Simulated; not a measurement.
NbRh:

```
Rh Nb
1.0
     4.51000    0.00000    0.00000
     0.00000    2.81300    0.00000
     0.00000    0.00000    4.80800
Rh Nb
2 2
Direct
  0.75000 0.50000 0.32800
  0.25000 0.50000 0.67200
  0.75000 0.00000 0.81800
  0.25000 0.00000 0.18200
```

* Program: an electronic-structure code
* Task: relaxation of cell and atoms
* Functional: PBEsol
* Dispersion: D3(BJ)
* Potentials or basis: built-in PAW
* Cutoff: 420 eV (not typed: the program's choice for these potentials)
* k mesh: 6 × 9 × 6
* Occupations: fermi-dirac, width 0.05 eV
* Spin: no spin polarisation

At the start: volume 15.25 Å³/atom.

Problem. How do energy, volume and symmetry change on relaxing?

Solution. It ends after 6 steps and the volume is 14.93 Å³/atom (-2.1 %); space group Pmma (No. 51, to 0.05 Å).

Step by step:
```
step  energy change (eV)  largest force (eV/Å)  volume (Å³)
   1              0.0000                0.6603        61.00
   2             -0.0981                0.0171        59.94
   3             -0.0996                0.0100        59.71
   4             -0.0998                0.0022        59.74
   5             -0.0998                0.0009        59.72
   6             -0.0993                0.0010        59.72
```

Final structure:
```
CELL_PARAMETERS angstrom
4.47987 0.00000 0.00000
0.00000 2.76701 0.00000
0.00000 0.00000 4.81813
ATOMIC_POSITIONS crystal
Rh 0.75000 0.50000 0.31517
Rh 0.25000 0.50000 0.68483
Nb 0.75000 0.00000 0.80715
Nb 0.25000 0.00000 0.19285
```

Caveat: the plane-wave basis is chosen anew once the cell has moved, so the energies of steps on either side of that aren't comparable; pairwise dispersion overbinds metals, which lowers pressure and volume; the PAW data sets come from PBE, with cores solved anew for the run's functional, which leaves a small shift of forces and pressure.

Run time: the PBEsol+D3(BJ) cell relaxation behind this (4 atoms in its input) took 45 s (wall time) on 2 threads of Intel Xeon Platinum 8488C (Sapphire Rapids), with a peak memory of 0.53 GiB. The command was `dft run input.yaml --threads 2 --pin off --max-ram 5632MiB --backend cpu --events-out ev --progress --plain --runs-dir out`. The host was shared, and the program was a development build.
